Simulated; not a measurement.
The cell is FeAsS (P2_1/c) from a database of computed structures; cell and atoms were relaxed with r2SCAN. Space group P2_1/c (No. 14), monoclinic; a = 5.697 Å, b = 5.643 Å, c = 5.715 Å, β = 111.7° in the conventional setting, 14.22 Å³ an atom. Around Fe lie 3 S at 2.18–2.21 Å and 3 As at 2.37–2.40 Å; around As lie 1 S at 2.37 Å and 3 Fe at 2.37–2.40 Å; around S lie 3 Fe at 2.18–2.21 Å and 1 As at 2.37 Å.

```yaml
crystal:
  lattice:
    - [5.69729, 0.00000, -0.00230]
    - [0.00000, 5.64299, 0.00000]
    - [-2.11291, 0.00000, 5.30989]
  atoms:
    - { symbol: Fe, position: [0.71263, 0.50869, 0.20376] }
    - { symbol: Fe, position: [0.28737, 0.49131, 0.79624] }
    - { symbol: Fe, position: [0.28737, 0.00869, 0.29624] }
    - { symbol: Fe, position: [0.71263, 0.99131, 0.70376] }
    - { symbol: As, position: [0.14725, 0.63041, 0.37122] }
    - { symbol: As, position: [0.85275, 0.13041, 0.12878] }
    - { symbol: As, position: [0.14725, 0.86959, 0.87122] }
    - { symbol: As, position: [0.85275, 0.36959, 0.62878] }
    - { symbol: S, position: [0.34770, 0.13032, 0.67764] }
    - { symbol: S, position: [0.65230, 0.63032, 0.82236] }
    - { symbol: S, position: [0.34770, 0.36968, 0.17764] }
    - { symbol: S, position: [0.65230, 0.86968, 0.32236] }
```

3 runs of the program on this cell differ in the functional (and in the settings that go with it). Levels are in eV from each run's valence top; v1 is the last filled band, c1 the first empty one.

Run A, mean stress -7.8 GPa (compression positive):

| point | v2 | v1 | c1 | c2 |
| --- | --- | --- | --- | --- |
| Γ | -0.27 | -0.25 | 0.70 | 1.43 |
| Z | -0.08 | -0.08 | 1.10 | 1.10 |
| D | 0.00 | 0.00 | 1.01 | 1.01 |
| B | -0.17 | -0.17 | 1.03 | 1.03 |

Run B, mean stress 0.0 GPa (compression positive):

| point | v2 | v1 | c1 | c2 |
| --- | --- | --- | --- | --- |
| Γ | -0.27 | -0.17 | 0.83 | 1.57 |
| Z | -0.07 | -0.07 | 1.19 | 1.19 |
| D | 0.00 | 0.00 | 1.16 | 1.16 |
| B | -0.19 | -0.19 | 1.17 | 1.17 |

Run C, mean stress +1.2 GPa (compression positive):

| point | v2 | v1 | c1 | c2 |
| --- | --- | --- | --- | --- |
| Γ | -0.30 | -0.21 | 0.96 | 1.71 |
| Z | -0.07 | -0.07 | 1.34 | 1.34 |
| D | 0.00 | 0.00 | 1.29 | 1.29 |
| B | -0.18 | -0.18 | 1.29 | 1.29 |

Task: Match the runs to LDA, r2SCAN, DDH-PBE0.

Result: A is LDA, B is r2SCAN, C is DDH-PBE0. In order of the gap: LDA 0.70, r2SCAN 0.83, DDH-PBE0 0.96 eV. The stress vanishes for r2SCAN, which relaxed the cell.

Calculated for a static, non-magnetic cell.

Spin-orbit coupling is left out.

The stress of a hybrid is loosely converged in these runs.

The meshes of the hybrids are coarse, so their gaps aren't converged to the digits shown.

Timing: 7 timed runs behind this (inputs of 12 atoms; 1 unconverged or failed) lasted 20 s to 9.3 min of wall time each (median 69 s), on 4 threads of AMD EPYC 7R43 (Zen 3). For example: LDA single point, 20 s; PBE band structure, 38 s; r2SCAN single point, 60 s; PBE relaxation, 69 s; r2SCAN relaxation, 2.3 min. Launch command: `dft run input.yaml --threads 4 --pin off --max-ram 7372MiB --backend cpu --events-out ev --progress --plain --runs-dir out`. Each time covers all that its run computed. The hosts were shared, so the times are rough. The program was a development build.
